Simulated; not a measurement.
## Charge transition levels of the C on the N site in GaN, term by term

All numbers below come from an electronic-structure code, DFT PBE, scalar-relativistic, plane waves, PAW. Settings: 420 eV cutoff, 3×3×3 k-mesh, Gaussian smearing of 0.01 eV, collinear spin in charge 0 alone.

Host crystal, relaxed:

```
Ga N
1.0
     0.00000    2.27424    2.27424
     2.27424    0.00000    2.27424
     2.27424    2.27424    0.00000
Ga N
1 1
Direct
  0.00000 0.00000 0.00000
  0.75000 0.75000 0.75000
```

The C on the N site was set at (0.750, 0.750, 0.750) of the host cell, in a supercell of 32 sites (376 Å³), relaxed at fixed cell in each charge q. The host's Kohn–Sham gap is 1.54 eV and its static dielectric constant 11.0 (mean). For each charge: the supercell's free energy over the neutral one with q electrons exchanged at the valence band top, F(q) − F(0) + qE_v; the image-charge term; and the term that aligns the potential far from the defect with the host's.

| q | F(q) − F(0) + qE_v (eV) | image charge (eV) | alignment (eV) |
| --- | --- | --- | --- |
| +1 | 0.139 | 0.262 | -0.222 |
| 0 | 0.000 | 0.000 | 0.000 |
| -1 | 0.247 | 0.262 | -0.060 |

Add the terms and find the levels between neighbouring charges, ε(q/q′) = [A(q′) − A(q)]/(q − q′), with and without the two corrections.

A(q): 0.178 eV for +1, 0.000 eV for 0, 0.449 eV for -1.
```csv
level,corrected (eV over E_v),uncorrected (eV)
(+1/0),-0.18,-0.14
(0/-1),0.45,0.25
```

As a check, a point charge in a simple cubic cell of this volume has q²αe²/(2εL) = 0.257 q² eV (e² = 14.40 eV Å, α = 2.837, L = 7.22 Å); the shape of the real cell can change it somewhat. The term grows as q², so it pushes donor levels down and acceptor levels up. The program doubts the alignment for q = +1, -1, so levels beside it are uncertain by about that term.

Which of these charges is lowest with the Fermi level at the valence band top, at mid-gap and at the conduction band bottom?

The line A(q) + qE_F that lies lowest gives the charge: 0 at E_F = 0.00 eV, -1 at E_F = 0.77 eV, -1 at E_F = 1.54 eV. (+1/0) falls outside this Kohn–Sham gap, so the change of charge isn't reached within it; the real gap is usually wider and may hold a localised level, while a level that comes from a carrier in the host's bands only marks the band edge and moves with it. In charge +1, 0 the cell has partly filled levels, from a carrier spread over the host's bands, a defect level that the small cell broadens into a band, or a degenerate defect level that the symmetric start can't split, so the levels beside it are doubtful. In charge +1 the extra carrier may sit in the host's bands, sampled away from their edge; a term of -0.18 eV would put the level beside it at that edge (it also undoes corrections that don't apply to a spread carrier) and isn't included above. Charges beyond those computed could lie lower near the band edges.

The neutral defect forms at 3.35 eV with atoms taken from and returned to the elements. What are the formation energies at those three Fermi levels, and what share of sites would hold the defect at 1200 K with E_F at mid-gap, if the host still stood at that temperature?

E_f = E_f(0) + A(q) + qE_F = 3.35, 3.02, 2.25 eV. In the dilute limit the share is exp(−E_f/k_BT) = exp(−3.024/0.1034) = 2.0×10⁻¹³, leaving out degeneracy and vibrational entropy. Both elements stand at their elemental potentials, a limit that the host or competing compounds often put out of reach. The small cell and the narrow Kohn–Sham gap leave errors of tenths of an eV or more, which change the share by orders of magnitude.

This zinc-blende form isn't the usual stable structure of the compound.

Run times: 7 of the runs behind this (inputs of 2 to 32 atoms) needed 2.5 to 35 s of wall time each (median 17 s), on 1 to 4 threads of Arm Neoverse V1 or Intel Xeon Platinum 8581C (Emerald Rapids), where recorded. Of these: PBE single point, 13 s on 4 threads; PBE relaxation (3 runs), 17 to 35 s each on 4 threads. Launch command of the longest: `dft run input.yaml --threads 4 --pin off --max-ram 8192MiB --backend cpu --events-out ev --progress --plain --runs-dir out`. The times give a sense of scale, and aren't a controlled comparison. Some machines were shared, so the times are rough. The program was a development build.
